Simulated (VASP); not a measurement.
# ZrSe2 (P-3m1) in VASP: a series of runs

One crystal, ZrSe2, is run at these levels: LDA, PBE, PBEsol; tasks: band structure.

All numbers are computed with VASP 6.6.1; they aren't measurements. Logs are shortened: lines on timing, memory, paths and dates and some standing lists are left out, and cuts for length are marked.

**What was measured.**

“Stress-Tuned Optical Transitions in Layered 1T-MX2 (M= Hf, Zr, Sn; X= S, Se) Crystals”, 2022, arxiv:2210.12074 quotes, for a bulk crystal of ZrSe2: band gap 1.2 eV (indirect).

How close the calculation comes is told below.

### 1 The crystal as given

It takes space group P-3m1 (No. 164, trigonal). Conventional cell: a = 3.798 Å, b = 3.798 Å, c = 6.192 Å, α = 90.00°, β = 90.00°, γ = 120.00°. Around Zr (site symmetry -3m) lie 6 Se at 2.68 Å. Se (site symmetry 3m) is surrounded by 3 Zr at 2.68 Å.

### 2 Band structure, LDA

Contents of POSCAR:

```
ZrSe2
1.0
    3.7980000000      0.0000000000      0.0000000000
   -1.8990000000      3.2891644836      0.0000000000
    0.0000000000      0.0000000000      6.1920000000
Zr Se
1 2
Direct
    0.0000000000      0.0000000000      0.0000000000
    0.6666666667      0.3333333333      0.7500000000
    0.3333333333      0.6666666667      0.2500000000
```

Contents of INCAR.step1:

```
ALGO = Normal
EDIFF = 1E-6
ENCUT = 520
ISIF = 2
ISMEAR = 0
LASPH = T
LCHARG = T
LMAXMIX = 4
LREAL = F
LWAVE = F
NBANDS = 19
NELM = 100
PREC = Accurate
SIGMA = 0.02
```

Contents of KPOINTS.step1:

```
k-points
0
Gamma
  8 8 6
```

Contents of INCAR.step2:

```
ALGO = Normal
EDIFF = 1E-6
ENCUT = 520
ICHARG = 11
ISIF = 2
ISMEAR = 0
LASPH = T
LCHARG = F
LMAXMIX = 4
LREAL = F
LWAVE = F
NBANDS = 19
NELM = 100
PREC = Accurate
SIGMA = 0.05
```

Contents of KPOINTS.step2:

```
path GMKGALHA,LM,KH
20
line-mode
reciprocal
 0.0000000000  0.0000000000  0.0000000000  G
 0.5000000000  0.0000000000  0.0000000000  M

 0.5000000000  0.0000000000  0.0000000000  M
 0.3333333333  0.3333333333  0.0000000000  K

 0.3333333333  0.3333333333  0.0000000000  K
 0.0000000000  0.0000000000  0.0000000000  G

 0.0000000000  0.0000000000  0.0000000000  G
 0.0000000000  0.0000000000  0.5000000000  A

 0.0000000000  0.0000000000  0.5000000000  A
 0.5000000000  0.0000000000  0.5000000000  L

 0.5000000000  0.0000000000  0.5000000000  L
 0.3333333333  0.3333333333  0.5000000000  H

 0.3333333333  0.3333333333  0.5000000000  H
 0.0000000000  0.0000000000  0.5000000000  A

 0.5000000000  0.0000000000  0.5000000000  L
 0.5000000000  0.0000000000  0.0000000000  M

 0.3333333333  0.3333333333  0.0000000000  K
 0.3333333333  0.3333333333  0.5000000000  H
```

Potentials or basis: VASP PAW LDA potentials, release 64 (Zr_sv, Se).

Run with:

```sh
cat potpaw_LDA.64/Zr_sv/POTCAR potpaw_LDA.64/Se/POTCAR > POTCAR
cp INCAR.step1 INCAR
cp KPOINTS.step1 KPOINTS
mpirun -np 1 vasp_std > vasp.out
cp INCAR.step2 INCAR
cp KPOINTS.step2 KPOINTS
mpirun -np 1 vasp_std > vasp.out
```

OUTCAR:

```text
EDIFF = 1E-6
   ENCUT = 520
   ICHARG = 11
   ISIF = 2
   ISMEAR = 0
   LASPH = T
   LREAL = F
   NELM = 100
   PREC = Accurate

 ion  position               nearest neighbor table
   1  0.000  0.000  0.000-   2 2.68   3 2.68   2 2.68   3 2.68   2 2.68   3 2.68
   2  0.667  0.333  0.750-   1 2.68   1 2.68   1 2.68
   3  0.333  0.667  0.250-   1 2.68   1 2.68   1 2.68

  LATTYP: Found a hexagonal cell.
 ALAT       =     3.7980000000
 C/A-ratio  =     1.6303317536

  Lattice vectors:

 A1 = (   3.7980000000,   0.0000000000,   0.0000000000)
 A2 = (  -1.8990000000,   3.2891644836,   0.0000000000)
 A3 = (   0.0000000000,   0.0000000000,   6.1920000000)

Analysis of symmetry for initial positions (statically):
=====================================================================
 Subroutine PRICEL returns:
 Original cell was already a primitive cell.

 Routine SETGRP: Setting up the symmetry group for a
 hexagonal supercell.

 Subroutine GETGRP returns: Found 12 space group operations
 (whereof 12 operations were pure point group operations)
 out of a pool of 24 trial point group operations.

The static configuration has the point symmetry D_3d.

Analysis of symmetry for dynamics (positions and initial velocities):
=====================================================================
 Subroutine PRICEL returns:
 Original cell was already a primitive cell.

 Routine SETGRP: Setting up the symmetry group for a
 hexagonal supercell.

 Subroutine GETGRP returns: Found 12 space group operations
 (whereof 12 operations were pure point group operations)
 out of a pool of 24 trial point group operations.

The dynamic configuration has the point symmetry D_3d.

 Subroutine INISYM returns: Found 12 space group operations
 (whereof 12 operations are pure point group operations),
 and found     1 'primitive' translations

----------------------------------------------------------------------------------------

                                     Primitive cell

  volume of cell :      77.3520

  direct lattice vectors                    reciprocal lattice vectors
     3.798000000  0.000000000  0.000000000     0.263296472  0.152014289  0.000000000
    -1.899000000  3.289164484  0.000000000     0.000000000  0.304028578  0.000000000
     0.000000000  0.000000000  6.192000000     0.000000000  0.000000000  0.161498708

  length of vectors
     3.798000000  3.798000000  6.192000000     0.304028578  0.304028578  0.161498708

  position of ions in fractional coordinates (direct lattice)
     0.000000000  0.000000000  0.000000000
     0.666666667  0.333333333  0.750000000
     0.333333333  0.666666667  0.250000000

  ion indices of the primitive-cell ions
   primitive index   ion index
                 1           1
                 2           2
                 3           3

----------------------------------------------------------------------------------------

 KPOINTS: path GMKGALHA,LM,KH

Interpolating k-points between supplied coordinates.

 Line segments in fractional coordinates (reciprocal lattice):
    0.000000  0.000000  0.000000  ...  0.500000  0.000000  0.000000
    0.500000  0.000000  0.000000  ...  0.333333  0.333333  0.000000
    0.333333  0.333333  0.000000  ...  0.000000  0.000000  0.000000
    0.000000  0.000000  0.000000  ...  0.000000  0.000000  0.500000
    0.000000  0.000000  0.500000  ...  0.500000  0.000000  0.500000
    0.500000  0.000000  0.500000  ...  0.333333  0.333333  0.500000
    0.333333  0.333333  0.500000  ...  0.000000  0.000000  0.500000
    0.500000  0.000000  0.500000  ...  0.500000  0.000000  0.000000
    0.333333  0.333333  0.000000  ...  0.333333  0.333333  0.500000

 Generated    20 points on each line segment, for a total of    180 k-points:

 Following reciprocal coordinates:
            Coordinates               Weight
  0.000000  0.000000  0.000000      0.005556
  0.026316  0.000000  0.000000      0.005556
  0.052632  0.000000  0.000000      0.005556
  0.078947  0.000000  0.000000      0.005556
  0.105263  0.000000  0.000000      0.005556
  0.131579  0.000000  0.000000      0.005556
[... 16 lines left out ...]
  0.482456  0.035088  0.000000      0.005556
  0.473684  0.052632  0.000000      0.005556
 [... further k-points ...]
   k-points           NKPTS =    180   k-points in BZ     NKDIM =    180   number of bands    NBANDS=     19
   number of dos      NEDOS =    301   number of ions     NIONS =      3
   total plane-waves  NPLWV =  37632
   dimension x,y,z NGX =    28 NGY =   28 NGZ =   48
   dimension x,y,z NGXF=    56 NGYF=   56 NGZF=   96
   ions per type =               1   2
   NGX,Y,Z   is equivalent  to a cutoff of  12.26, 12.26, 12.89 a.u.
   NGXF,Y,Z  is equivalent  to a cutoff of  24.51, 24.51, 25.77 a.u.
 SYSTEM =  unknown system
   PREC   = accura    normal or accurate (medium, high low for compatibility)
   ISTART =      0    job   : 0-new  1-cont  2-samecut
   ICHARG =     11    charge: 1-file 2-atom 10-const
   ISPIN  =      1    spin polarized calculation?
   LNONCOLLINEAR =      F non collinear calculations
   LSORBIT =      F    spin-orbit coupling
   LASPH  =      T    aspherical Exc in radial PAW
   ENCUT  =  520.0 eV  38.22 Ry    6.18 a.u.   7.06  7.06 11.51*2*pi/ulx,y,z
   NELM   =    100;   NELMIN=  2; NELMDL=  0     # of ELM steps
   EDIFF  = 0.1E-05   stopping-criterion for ELM
   LREAL  =      F    real-space projection
[... 7 lines left out ...]
   TEBEG  =    0.0;   TEEND  =   0.0 temperature during run
   PSTRESS=    0.0 pullay stress
   NELECT =      24.0000    total number of electrons
   NUPDOWN=      -1.0000    fix difference up-down
   EMIN   =  10.00;   EMAX   =-10.00  energy-range for DOS
[... 5 lines left out ...]
     AMIX     =   0.40;   BMIX     =  1.00
     AMIX_MAG =   1.60;   BMIX_MAG =  1.00
  volume/ion in A,a.u.               =      25.78       174.00
  Fermi-wavevector in a.u.,A,eV,Ry     =   1.108293  2.094371 16.712230  1.228314
  Thomas-Fermi vector in A             =   2.244819
   LORBIT       =      0    0 simple, 1 ext, 2 COOP (PROOUT), +10 PAW based schemes
   GGA     = CA    functional components
   LHFCALC =     F    Hartree Fock is set to
   AEXX    =    0.0000 exact exchange contribution
   IVDW    =     0    specifies the selected vdW correction
   LEPSILON=     F    determine dielectric tensor
   LRPA    =     F    only Hartree local field effects (RPA)
 non-spin polarized calculation
 Gauss-broadening in eV      SIGMA  =   0.05
  energy-cutoff  :      520.00
  volume of cell :       77.35
 maximum number of plane-waves:      2109

 number of electron      24.0000005 magnetization

 Free energy of the ion-electron system (eV)
  ---------------------------------------------------
  ext. energy  EPLUGINS =         0.00000000
  ---------------------------------------------------
  free energy    TOTEN  =       -20.89750668 eV

  energy without entropy =      -20.89750601  energy(sigma->0) =      -20.89750635

 E-fermi :   4.3269     XC(G=0):  -9.7595

 val. band max:        4.1863628427   @ k =   0.0351   0.0351   0.0000
 cond. band min:       4.4655133641   @ k =   0.5000   0.0000   0.5000
 fundamental gap:      0.2791505214
 Fermi energy:         4.3269317948

 k-point     1 :       0.0000    0.0000    0.0000
  band No.  band energies     occupation
      1     -45.0040      2.00000
      2     -23.2096      2.00000
      3     -23.1002      2.00000
      4     -23.1002      2.00000
      5      -9.0581      2.00000
      6      -7.7959      2.00000
[... 11 lines left out ...]
     18       8.6776      0.00000
     19       9.1183      0.00000

 k-point     2 :       0.0263    0.0000    0.0000
  band No.  band energies     occupation
      1     -45.0039      2.00000
      2     -23.2093      2.00000
      3     -23.1015      2.00000
      4     -23.1004      2.00000
      5      -9.0517      2.00000
      6      -7.7966      2.00000
[... 11 lines left out ...]
     18       8.7221      0.00000
     19       9.2205      0.00000

 k-point     3 :       0.0526    0.0000    0.0000
  band No.  band energies     occupation
      1     -45.0036      2.00000
      2     -23.2084      2.00000
      3     -23.1054      2.00000
      4     -23.1013      2.00000
      5      -9.0326      2.00000
      6      -7.7988      2.00000
[... 11 lines left out ...]
     18       8.8528      0.00000
     19       9.4509      0.00000

 k-point     4 :       0.0789    0.0000    0.0000
  band No.  band energies     occupation
      1     -45.0032      2.00000
      2     -23.2069      2.00000
      3     -23.1118      2.00000
      4     -23.1026      2.00000
      5      -9.0011      2.00000
      6      -7.8025      2.00000
[... 11 lines left out ...]
     18       9.0569      0.00000
     19       9.7367      0.00000

 k-point     5 :       0.1053    0.0000    0.0000
  band No.  band energies     occupation
      1     -45.0026      2.00000
      2     -23.2049      2.00000
      3     -23.1205      2.00000
      4     -23.1045      2.00000
      5      -8.9578      2.00000
      6      -7.8074      2.00000
[... 11 lines left out ...]
     18       9.3163      0.00000
     19      10.0506      0.00000

 k-point     6 :       0.1316    0.0000    0.0000
  band No.  band energies     occupation
      1     -45.0019      2.00000
      2     -23.2024      2.00000
      3     -23.1312      2.00000
      4     -23.1068      2.00000
      5      -8.9036      2.00000
      6      -7.8135      2.00000
[... 11 lines left out ...]
     18       9.6124      0.00000
     19      10.3749      0.00000

 k-point     7 :       0.1579    0.0000    0.0000
  band No.  band energies     occupation
      1     -45.0011      2.00000
      2     -23.1995      2.00000
      3     -23.1436      2.00000
      4     -23.1094      2.00000
      5      -8.8396      2.00000
      6      -7.8205      2.00000
[... 11 lines left out ...]
     18       9.9260      0.00000
     19      10.6895      0.00000

 k-point     8 :       0.1842    0.0000    0.0000
  band No.  band energies     occupation
      1     -45.0002      2.00000
      2     -23.1963      2.00000
      3     -23.1573      2.00000
      4     -23.1124      2.00000
      5      -8.7670      2.00000
      6      -7.8282      2.00000
[... 256 lines left out ...]
 k-point    20 :       0.5000    0.0000    0.0000
  band No.  band energies     occupation
      1     -44.9914      2.00000
      2     -23.2892      2.00000
      3     -23.1638      2.00000
      4     -23.1410      2.00000
      5      -8.0687      2.00000
      6      -7.8009      2.00000
[... 11 lines left out ...]
     18       9.9709      0.00000
     19      11.2469      0.00000

 k-point    21 :       0.5000    0.0000    0.0000
  band No.  band energies     occupation
      1     -44.9914      2.00000
      2     -23.2892      2.00000
      3     -23.1638      2.00000
      4     -23.1410      2.00000
      5      -8.0687      2.00000
      6      -7.8009      2.00000
[... 11 lines left out ...]
     18       9.9709      0.00000
     19      11.2467      0.00000

 k-point    22 :       0.4912    0.0175    0.0000
  band No.  band energies     occupation
      1     -44.9914      2.00000
      2     -23.2890      2.00000
      3     -23.1638      2.00000
      4     -23.1413      2.00000
      5      -8.0676      2.00000
      6      -7.8011      2.00000
[... 11 lines left out ...]
     18      10.0102      0.00000
     19      11.2484      0.00000

 k-point    23 :       0.4825    0.0351    0.0000
  band No.  band energies     occupation
      1     -44.9914      2.00000
      2     -23.2884      2.00000
      3     -23.1637      2.00000
      4     -23.1425      2.00000
      5      -8.0643      2.00000
      6      -7.8017      2.00000
[... 11 lines left out ...]
     18      10.1120      0.00000
     19      11.2533      0.00000

 k-point    24 :       0.4737    0.0526    0.0000
  band No.  band energies     occupation
      1     -44.9914      2.00000
      2     -23.2875      2.00000
      3     -23.1636      2.00000
      4     -23.1443      2.00000
      5      -8.0589      2.00000
      6      -7.8028      2.00000
[... 11 lines left out ...]
     18      10.2509      0.00000
     19      11.2548      0.00000

 [... further k-points ...]

------------------------ aborting loop because EDIFF is reached ----------------------------------------

  FORCE on cell =-STRESS in cart. coord.  units (eV):
  Direction    XX          YY          ZZ          XY          YZ          ZX
  --------------------------------------------------------------------------------------
  -------------------------------------------------------------------------------------
  Total        0.2607732      0.2607732     -0.4546386     -0.0000000      0.0000000     -0.0000000
  in kB        5.4013465      5.4013465     -9.4168452     -0.0000000      0.0000000     -0.0000000
  external PRESSURE =       0.4619492 kB  Pullay stress =       0.0000000 kB

 VOLUME and BASIS-vectors are now :
 -----------------------------------------------------------------------------
  energy-cutoff  :      520.00
  volume of cell :       77.35
      direct lattice vectors                 reciprocal lattice vectors
     3.798000000  0.000000000  0.000000000     0.263296472  0.152014289  0.000000000
    -1.899000000  3.289164484  0.000000000     0.000000000  0.304028578  0.000000000
     0.000000000  0.000000000  6.192000000     0.000000000  0.000000000  0.161498708

 POSITION                                       TOTAL-FORCE (eV/Angst)
 -----------------------------------------------------------------------------------
      0.00000      0.00000      0.00000        -0.000000      0.000000     -0.000000
      1.89900      1.09639      4.64400        -0.000000     -0.000000      0.230269
     -0.00000      2.19278      1.54800         0.000000      0.000000     -0.230269
 -----------------------------------------------------------------------------------
    total drift:                               -0.000000     -0.000000     -0.000000

  FREE ENERGIE OF THE ION-ELECTRON SYSTEM (eV)
  ---------------------------------------------------
  free  energy   TOTEN  =       -20.8975066839 eV

  energy  without entropy=      -20.8975060099  energy(sigma->0) =      -20.89750635
```

Run time: 2.7 min. Hardware: 1 thread of Intel Xeon Platinum 8259CL at 2.50GHz (Skylake/Cascade Lake), shared host; peak memory 0.35 GiB.

What came out:

```
Band gap on the k mesh  : 0.29 eV, indirect (least direct gap 0.97 eV)
Band gap along the path : 0.28 eV, indirect (least direct gap 0.97 eV)
```

Levels at the corners of the path, in eV from the valence-band top:
| point | band 9 | band 10 | band 11 | band 12 | band 13 | band 14 | band 15 | band 16 |
| --- | --- | --- | --- | --- | --- | --- | --- | --- |
| Γ | -2.74 | -0.06 | -0.06 | -0.01 | 0.96 | 0.96 | 1.48 | 4.31 |
| M | -2.71 | -2.52 | -2.16 | -1.37 | 0.49 | 2.42 | 2.76 | 4.76 |
| M | -2.71 | -2.52 | -2.16 | -1.37 | 0.49 | 2.42 | 2.76 | 4.76 |
| K | -3.59 | -2.33 | -2.33 | -1.75 | 1.59 | 2.53 | 2.53 | 4.02 |
| K | -3.59 | -2.33 | -2.33 | -1.75 | 1.59 | 2.53 | 2.53 | 4.02 |
| Γ | -2.74 | -0.06 | -0.06 | -0.01 | 0.96 | 0.96 | 1.48 | 4.31 |
| Γ | -2.74 | -0.06 | -0.06 | -0.01 | 0.96 | 0.96 | 1.48 | 4.31 |
| A | -2.70 | -2.13 | -0.22 | -0.22 | 0.93 | 0.93 | 1.87 | 4.71 |
| A | -2.70 | -2.13 | -0.22 | -0.22 | 0.93 | 0.93 | 1.87 | 4.71 |
| L | -2.69 | -2.55 | -1.06 | -0.98 | 0.28 | 2.42 | 2.75 | 4.46 |
| L | -2.69 | -2.55 | -1.06 | -0.98 | 0.28 | 2.42 | 2.75 | 4.46 |
| H | -3.39 | -2.39 | -2.01 | -2.01 | 1.66 | 2.11 | 2.11 | 4.84 |
| H | -3.39 | -2.39 | -2.01 | -2.01 | 1.66 | 2.11 | 2.11 | 4.84 |
| A | -2.70 | -2.13 | -0.22 | -0.22 | 0.93 | 0.93 | 1.87 | 4.71 |
| L | -2.69 | -2.55 | -1.06 | -0.98 | 0.28 | 2.42 | 2.75 | 4.46 |
| M | -2.71 | -2.52 | -2.16 | -1.37 | 0.49 | 2.42 | 2.76 | 4.76 |
| K | -3.59 | -2.33 | -2.33 | -1.75 | 1.59 | 2.53 | 2.53 | 4.02 |
| H | -3.39 | -2.39 | -2.01 | -2.01 | 1.66 | 2.11 | 2.11 | 4.84 |

Caveat: the log is that of the step along the path at fixed density, whose energy, stress, charges and moments have no meaning.

(Continued in part 2 of 3.)
